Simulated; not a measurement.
# 4 guesses for Hf3Si2 and where they end

Computed with DFT PBE, scalar-relativistic, plane waves, PAW. Settings: cutoff 420 eV, Γ-centred meshes spaced at most about 0.3 Å⁻¹, and about 0.25 Å⁻¹ or finer for metals (2π included), Gaussian smearing. No spin polarisation in the final relaxations.

Each guess was relaxed in cell and atoms at zero pressure, within the symmetry of its start. These are static total energies at zero pressure. Coordination counts Si atoms around Hf (those within 1.25 times the shortest such distance or 1.15 times the sum of covalent radii; a plus sign parts nearer from farther groups; a slash parts the counts of unlike sites).

| guess | made from | start group | V start (Å³/atom) | end group | V end (Å³/atom) | coordination at the end | gap on mesh (eV) | E over the lowest end (meV/atom) |
| --- | --- | --- | --- | --- | --- | --- | --- | --- |
| 1 | a Materials Project cell | P4/mbm | 17.9 | P4/mbm | 18.1 | Hf 4/6 | 0 | 0 |
| 2 | random cell | P4mm | 17.7 | P4mm | 22.0 | Hf 1/4 | 0 | 1325 |
| 3 | random cell | P-6m2 | 17.9 | ? | ? | ? | ? | ? |
| 4 | random cell | P6/mmm | 21.9 | P6/mmm | 25.0 | Hf 4 | 0 | 1476 |

Guess 3 as it starts:

```cif
data_structure
_symmetry_space_group_name_H-M 'P-6m2'
_symmetry_Int_Tables_number 187
_cell_length_a 3.7344
_cell_length_b 3.7344
_cell_length_c 7.4203
_cell_angle_alpha 90.000
_cell_angle_beta 90.000
_cell_angle_gamma 120.000
_cell_volume 89.62
loop_
_atom_site_label
_atom_site_type_symbol
_atom_site_symmetry_multiplicity
_atom_site_Wyckoff_symbol
_atom_site_fract_x
_atom_site_fract_y
_atom_site_fract_z
_atom_site_occupancy
Hf1 Hf 1 c 0.33333 0.66667 0.00000 1
Hf2 Hf 2 g 0.00000 0.00000 0.33500 1
Si1 Si 1 e 0.66667 0.33333 0.00000 1
Si2 Si 1 d 0.33333 0.66667 0.50000 1
```

Problem. Predict the end of this guess and its energy over the lowest end.

Solution. It ends in space group P-6m2 (No. 187), with a = 4.394 Å, c = 6.213 Å, 20.8 Å³/atom and no gap. It lies 0.73 eV/atom over the lowest end, above guess 1 and below guess 2. Counting Si atoms around Hf, this end has Hf 3+2/6 and the lowest (guess 1) has Hf 4/6. The lowest (guess 1) holds Si–Si pairs (shortest 2.47 Å); in this end the shortest Si–Si distance is 4.01 Å.

```yaml
crystal:
  lattice:
    - [4.39416, 0.00000, 0.00000]
    - [-2.19708, 3.80545, 0.00000]
    - [0.00000, 0.00000, 6.21321]
  atoms:
    - { symbol: Hf, position: [0.33333, 0.66667, 0.00000] }
    - { symbol: Hf, position: [0.00000, 0.00000, 0.27013] }
    - { symbol: Hf, position: [0.00000, 0.00000, 0.72987] }
    - { symbol: Si, position: [0.66667, 0.33333, 0.00000] }
    - { symbol: Si, position: [0.33333, 0.66667, 0.50000] }
```

The zero of energy is the elements' standard structures at the same level; no fitted shifts are applied.

Problem. Is the lowest end bound against the elements?

Solution. Yes: its formation energy is −0.80 eV/atom. It lies below the elements, which doesn't yet make it stable against other compounds or structures.

These runs have no spin–orbit coupling, which can matter for Hf. Cells relaxed within their symmetry can be saddle points. Some candidate types were left out of the draw beforehand, so a known form may be missing.

Run times: 4 of the runs behind this (PBE cell relaxation; inputs of 5 to 10 atoms) took 2.1 to 5.3 min of wall time each, on one thread of Intel Xeon Platinum 8488C (Sapphire Rapids). Launch command: `dft run input.yaml --threads 1 --pin off --max-ram 2560MiB --backend cpu --events-out ev --progress --plain --runs-dir out`. The hosts were shared, and the program was a development build.
